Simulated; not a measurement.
Computed with DFT PBE, scalar-relativistic, plane waves, PAW. Settings: cutoff 420 eV, Γ-centred meshes spaced at most about 0.3 Å⁻¹, and about 0.25 Å⁻¹ or finer for metals (2π included), Gaussian smearing. No spin polarisation.

All energies are static (0 K, no zero-point motion).

Two forms of Ti₂C were relaxed alike.

1.

```xyz
3
Lattice="1.5419 0.8902 4.8275 -1.5419 0.8902 4.8275 0.0000 -1.7804 4.8275" Properties=species:S:1:pos:R:3 pbc="T T T"
Ti    0.0000    0.0000   10.7939
Ti    0.0000    0.0000    3.6887
C     0.0000    0.0000    0.0000
```

2.

```xyz
6
Lattice="5.0300 0.0000 0.0000 0.0000 5.0300 0.0000 0.0000 0.0000 3.1373" Properties=species:S:1:pos:R:3 pbc="T T T"
Ti    1.5025    1.5025    0.0000
Ti    3.5275    3.5275    0.0000
Ti    4.0175    1.0125    1.5686
Ti    1.0125    4.0175    1.5686
C     0.0000    0.0000    0.0000
C     2.5150    2.5150    1.5686
```

**Question.** Which would you expect to be lower, and how large is the difference?

**Answer.** They are level within the accuracy (6 meV/atom apart, with cell 1 the lower in these runs). Cell 1 has the anti-cadmium chloride type, space group R-3m (No. 166), 13.3 Å³/atom and no gap on its mesh; cell 2 has the anti-rutile type, space group P4_2/mnm (No. 136), 13.2 Å³/atom and no gap. In cell 1, around Ti lie 3 C at 2.11 Å, 3 Ti at 2.89 Å and 9 Ti at 3.08–3.11 Å; around C lie 6 Ti at 2.11 Å. In cell 2, Ti is surrounded by 3 C at 2.12 Å and 11 Ti at 2.86–3.14 Å; C has 6 Ti at 2.12 Å. Origin: cell 1, reached from a Materials Project cell, among other starts; cell 2, invented. The lowest form computed isn't among them: it has space group Fd-3m (No. 227), 13.4 Å³/atom, is reached from a Materials Project cell and lies 12 meV/atom below the best shown.

For metals, differences of a few meV/atom aren't resolved. Cells relaxed within their symmetry can be saddle points. Some structure types and database cells were kept out of the candidates from the start, so a known form may be missing.
